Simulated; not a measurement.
**KMnF3 under changes of volume**

One of the cells (14.705 Å³/atom); the others are scaled copies at fixed shape and fractional positions:

```xyz
5
Lattice="4.1893 0.0000 0.0000 0.0000 4.1893 0.0000 0.0000 0.0000 4.1893" Properties=species:S:1:pos:R:3 pbc="T T T"
Mn    0.0000    0.0000    0.0000
K     2.0947    2.0947    2.0947
F     0.0000    0.0000    2.0947
F     0.0000    2.0947    0.0000
F     2.0947    0.0000    0.0000
```

| Property | Result |
| --- | --- |
| Program | unnamed code |
| Functional | PBE |
| Potentials or basis | built-in PAW |
| Cutoff | 420 eV (not typed: the program's choice for these potentials) |
| k mesh | 6 × 6 × 6 |
| Occupations | fermi-dirac, width 0.05 eV |
| Spin | collinear spin, ferromagnetic start |
| Starting moments | [4.0, 0.0, 0.0, 0.0, 0.0] μB |

```csv
volume (Å³/atom),energy over the lowest point (meV/atom),pressure (GPa),gap on the mesh (eV)
13.822,37.00,8.4,1.13
14.116,?,?,?
14.411,13.18,4.7,1.21
14.705,6.10,3.1,1.24
14.999,1.76,1.6,1.28
15.293,0.00,0.3,1.32
15.587,0.38,-0.8,1.35
```

**Question.** What does the run at 14.116 Å³/atom give?

**Answer.** Energy over the lowest point 23.32 meV/atom; pressure 6.5 GPa; gap on the mesh 1.17 eV.

Worked out: A Birch-Murnaghan fit of order 3 (a polynomial in V^(-2/3)) to the other rows has its minimum at 15.38 Å³/atom with B0 = V·E''(V) = 62 GPa and B' = 4.6. It gives 23.38 meV/atom at 14.116 Å³/atom, against the run's 23.32, and -dE/dV = 6.5 GPa, against 6.5. A straight line through the other rows of the gap, of slope 1.84 eV per unit of ln V, gives 1.17 eV, against the run's 1.17.

Energies are extrapolated to zero smearing.

Caveats: a cell with one magnetic atom can't hold antiferromagnetic order, which such compounds often take.

A mesh can miss the band edges.

Cost: 7 timed runs behind this (PBE single point; inputs of 5 atoms) took 3.7 to 5.2 s of wall time each (median 4.2 s), on 2 threads of Arm Neoverse V2. Launch command: `dft run input.yaml --threads 2 --pin off --max-ram 5120MiB --backend cpu --events-out ev --progress --plain --runs-dir out`. The hosts were shared, so the times are rough. The program was a development build.
